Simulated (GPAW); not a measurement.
Crystal: ZnSe (Stilleite).

```
CELL_PARAMETERS angstrom
0.00000 2.83380 2.83380
2.83380 0.00000 2.83380
2.83380 2.83380 0.00000
ATOMIC_POSITIONS crystal
Se 0.75000 0.75000 0.75000
Zn 0.00000 0.00000 0.00000
```

```yaml
Program: GPAW 26.7.0
Task: relaxation of cell and atoms
Functional: PBEsol
Dispersion: D3(BJ)
Potentials_or_basis: PAW data sets generated in the run's folder for this functional
Cutoff: 600 eV
Basis: pw
k_mesh: 8 × 8 × 8
Occupations: fermi-dirac, width 0.05 eV
Spin: no spin polarisation
```

At the start: pressure -3.1 GPa; volume 22.76 Å³/atom.

**Question.** Where does the relaxation end?

**Answer.** Over 3 steps the energy falls by 11.0 meV/atom and the volume is 21.61 Å³/atom (-5.0 %); space group F-43m (No. 216, to 0.05 Å).

Step by step:
| step | energy change (eV) | largest force (eV/Å) | pressure (GPa) | volume (Å³) |
| --- | --- | --- | --- | --- |
| 1 | 0.0000 | 0.0000 | -3.12 | 45.51 |
| 2 | -0.0076 | 0.0000 | -2.57 | 45.08 |
| 3 | -0.0219 | 0.0000 | 0.18 | 43.22 |

Final structure:
```xyz
2
Lattice="0.0000 2.7854 2.7854 2.7854 0.0000 2.7854 2.7854 2.7854 0.0000" Properties=species:S:1:pos:R:3 pbc="T T T"
Se    4.1780    4.1780    4.1780
Zn    0.0000    0.0000    0.0000
```

Caveat: the real-space grid changes only in steps as the cell moves.

Cost: the PBEsol+D3(BJ) cell relaxation behind this (2 atoms in its input) took 57 s of wall time on one thread of Intel Xeon Platinum 8259CL (Skylake/Cascade Lake). The host was shared with other jobs, which can slow a run.
